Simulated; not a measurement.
# CuF2: the cost of one run

Computed with an electronic-structure code (DFT PBE, scalar-relativistic, plane waves, PAW, unless a step's input says otherwise).

The runs add the D3(BJ) dispersion term to the functional named.

## (1) Starting point

It takes space group P2_1/c (No. 14, monoclinic). The conventional cell has a = 3.344 Å, b = 4.566 Å, c = 5.367 Å, α = 90.00°, β = 120.31°, γ = 90.00°. Cu (site symmetry -1) has 4 F at 1.93 to 1.95 Å as nearest neighbours. Around F (site symmetry 1) lie 2 Cu at 1.93 to 1.95 Å.

Coordinates:

```cif
data_structure
_symmetry_space_group_name_H-M 'P 1'
_symmetry_Int_Tables_number 1
_cell_length_a 3.3439
_cell_length_b 4.5658
_cell_length_c 5.3669
_cell_angle_alpha 90.000
_cell_angle_beta 120.315
_cell_angle_gamma 90.000
_cell_volume 70.73
loop_
_atom_site_label
_atom_site_type_symbol
_atom_site_fract_x
_atom_site_fract_y
_atom_site_fract_z
_atom_site_occupancy
Cu1 Cu 0.00000 0.00000 0.00000 1
Cu2 Cu 0.00000 0.50000 0.50000 1
F1 F 0.26183 0.30098 0.29307 1
F2 F 0.73817 0.80098 0.20693 1
F3 F 0.73817 0.69902 0.70693 1
F4 F 0.26183 0.19902 0.79307 1
```

An earlier run at PBE left this cell at 11.789 Å³/atom and 0.00 GPa (10×6×6 mesh).

## (2) Antiferromagnetic, in the cell as typed

input.yaml

```yaml
crystal:
  lattice:
    - [3.343670694, 0.0, 0.0355101608]
    - [0.0, 4.5657654339, 0.0]
    - [-2.7579763257, 0.0, 4.6040535724]
  atoms:
    - { symbol: Cu, position: [0.0, 0.0, 0.0], spin: 1.0 }
    - { symbol: Cu, position: [0.0, 0.5, 0.5], spin: -1.0 }
    - { symbol: F, position: [0.26182503, 0.3009759883, 0.2930719881] }
    - { symbol: F, position: [0.73817497, 0.8009759883, 0.2069280119] }
    - { symbol: F, position: [0.73817497, 0.6990240117, 0.7069280119] }
    - { symbol: F, position: [0.26182503, 0.1990240117, 0.7930719881] }
basis:
  ecutwfc: 420
  ecutrho_ratio: 4
kpoints:
  mp_grid: { grid: [10, 6, 6] }
hamiltonian:
  xc: pbe
  dispersion: d3bj
scf:
  occupations: { method: gaussian, width: 0.05 }
  lower_state_search: "off"
output:
  forces: true
  stress: true
  eigenvalues: true
  populations: true
magnetization:
  spin_polarized: true
```

Run with:

```bash
dft run input.yaml --threads 4 --pin off --max-ram 10240MiB --backend cpu --events-out ev --progress --plain --runs-dir out
```

Q: Estimate wall time and peak memory on 4 threads of Intel Xeon Platinum 8259CL at 2.50GHz (Skylake/Cascade Lake), shared host.

About 37 s, with a peak of 0.96 GiB.
